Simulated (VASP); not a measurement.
A run of VASP 6.6.1:

The input INCAR:

```
SYSTEM = GaSb
ALGO     = Fast           ! electronic algorithm
EDIFF    = 1E-6           ! SCF threshold, eV
ENCUT    = 520            ! plane-wave cutoff, eV
GGA      = PS             ! functional
ISIF     = 2              ! what is computed and relaxed
ISMEAR   = 0              ! smearing method
LASPH    = .True.         ! aspherical terms in the spheres
LCHARG   = .False.        ! write CHGCAR
LREAL    = .False.        ! projectors in reciprocal space
LWAVE    = .False.        ! write WAVECAR
NELM     = 100            ! most SCF steps
PREC     = Accurate       ! precision mode
SIGMA    = 0.1            ! smearing width, eV
```

KPOINTS

```
k-points
0
Gamma
  12 12 6
  0 0 0
```

File POSCAR:

```
GaSb
1.0
    4.3205190200      0.0000000000      0.0000000000
   -2.1602595100      3.7416792300      0.0000000000
    0.0000000000      0.0000000000      7.1329654700
Ga Sb
2 2
Direct
    0.6666666700      0.3333333300      0.5006830800
    0.3333333300      0.6666666700      0.0006830800
    0.6666666700      0.3333333300      0.8742169200
    0.3333333300      0.6666666700      0.3742169200
```

Potentials or basis: VASP PAW PBE potentials, release 64 (Ga_d, Sb).

The run is started by

```console
$ cat potpaw_PBE.64/Ga_d/POTCAR potpaw_PBE.64/Sb/POTCAR > POTCAR
$ mpirun -np 1 vasp_std > vasp.out
```

Hardware: 1 thread of Intel(R) Xeon(R) Platinum 8259CL CPU @ 2.50GHz (Skylake/Cascade Lake) (shared host).

Task: How long does it take, and how much memory?

Result: Wall time 2.9 min on 1 thread of Intel(R) Xeon(R) Platinum 8259CL CPU @ 2.50GHz (Skylake/Cascade Lake), on a shared host, peak memory 0.35 GiB. Counts: scf iterations 14, k points 76.
